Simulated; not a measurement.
This input for FePt was spoiled on purpose:

```yaml
crystal:
  lattice:
    - [2.7260879325, 0.0, 0.0]
    - [0.0, 2.7260879325, 0.0]
    - [0.0, 0.0, 3.7629914449]
  atoms:
    - { symbol: Fe, position: [0.5, 0.5, 0.5], spin: 2.5, spin_axis: [0.0, 0.0, 1.0] }
    - { symbol: Pt, position: [0.0, 0.0, 0.0] }
basis:
  ecutwfc: "50 eV"
  ecutrho_ratio: 4
kpoints:
  mp_grid: { grid: [12, 12, 10] }
hamiltonian:
  xc: pbe
scf:
  occupations: { method: gaussian, width: 0.05 }
  max_iter: 60
output:
  forces: true
  stress: true
magnetization:
  noncollinear: true
  spin_orbit: true
```

Launched as:
```sh
dft run input.yaml --threads 4 --pin off --max-ram 7168MiB --backend cpu --events-out ev --progress --plain --runs-dir out
```

Problem. What is wrong with it?

Solution. A cutoff far too low. Against the sound input: basis.ecutwfc: 420 → "50 eV" (the cap on iterations is only a precaution).

What the program printed:

```
Error: inconsistent input (basis.ecutwfc, kpoints): the smallest per-k basis holds n_pw = 12 plane waves (k-point 162, counted from 0 among those solved) but the deck needs at least 35 band(s) per channel, and no run solves more bands than the smallest per-k basis has plane waves; raise basis.ecutwfc until the smallest per-k basis, which caps the automatic band count, holds at least 35 plane waves
```

The input was refused before any iteration. Run time: 0.08 s on 4 threads of Arm Neoverse V2 (shared host), peak memory 0.1 GiB. The run before the change (PBE with spin–orbit coupling, 420 eV, 12×12×10 mesh) gave:

| run | P (GPa) | gap on the mesh (eV) | cell moment (μB) | largest force component (eV/Å) |
| --- | --- | --- | --- | --- |
| sound | 0.0 | metal | 3.27 | 0.000 |

The two runs also differ in their start: the sound one had the moments 3.08, 0.00 μB typed, and went on from the state of an earlier run.

The chain of runs began from a cell as deposited in COD, expanded in volume.

Of that run: Only parallel moments were tried, so the real magnetic order may be another.
